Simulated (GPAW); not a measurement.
Here is a GPAW 26.7.0 calculation.

File run.py:

```python
from ase import Atoms
from ase.dft.bandgap import bandgap
from ase.io import write
from ase.units import GPa
from gpaw import GPAW, PW, setup_paths

setup_paths.insert(0, '.')

atoms = Atoms(['Zr', 'Ti', 'N', 'N'],
              cell=[[3.158743, 0.0, 0.0],
                    [0.0, 3.158743, 0.0],
                    [0.0, 0.0, 4.459663]],
              scaled_positions=[[0.0, 0.0, 0.0],
                                [0.5, 0.5, 0.5],
                                [0.5, 0.5, 0.0],
                                [0.0, 0.0, 0.5]],
              pbc=True)

calc = GPAW(mode=PW(800),
            xc='PBEsol',
            kpts={'size': (7, 7, 5), 'gamma': True},
            occupations={'name': 'fermi-dirac', 'width': 0.05},
            setups={'Ti': ':d,8.0'},
            nbands=33,
            convergence={'density': 1e-05, 'energy': 1e-05},
            maxiter=150,
            txt='gpaw.txt')
atoms.calc = calc
energy = atoms.get_potential_energy()
forces = atoms.get_forces()
stress = atoms.get_stress()
calc.write('gs.gpw')
write('result.traj', atoms)
print(f'Energy: {energy:.6f} eV')
print('Forces (eV/A):')
print(forces.round(4))
print('Stress (GPa):', (stress / GPa).round(3))
print('Fermi level:', round(calc.get_fermi_level(), 4), 'eV')
print(f'Gap: {bandgap(calc)[0]:.4f} eV, direct: {bandgap(calc, direct=True)[0]:.4f} eV')

path = atoms.cell.bandpath('GXMGZRAZ,XR,MA', npoints=80, eps=1e-4)
bs_calc = calc.fixed_density(kpts=path, symmetry='off', nbands=47,
                             convergence={'bands': 'CBM+6.0', 'eigenstates': 1e-6}, txt='bands.txt')
bs = bs_calc.band_structure()
bs.write('bs.json')
print(f'Gap on the path: {bandgap(bs_calc)[0]:.4f} eV')
```

Potentials or basis: PAW data sets generated in the run's folder for this functional, pw.

Command:

```sh
$ gpaw-setup -f PBEsol N Ti Zr
$ OMP_NUM_THREADS=1 python run.py
```

(1) What does it give for the pressure?

(2) Predict the band gap along the path.

Answers

(1) -5.8 GPa.

(2) none (metal or under the smearing width).

Caveat: U without spin polarisation on a metal has little footing.

The PBEsol+U band structure behind this (4 atoms in its input) needed 2.6 min of wall time on one thread of Arm Neoverse V2. The host was shared with other jobs, which can slow a run.
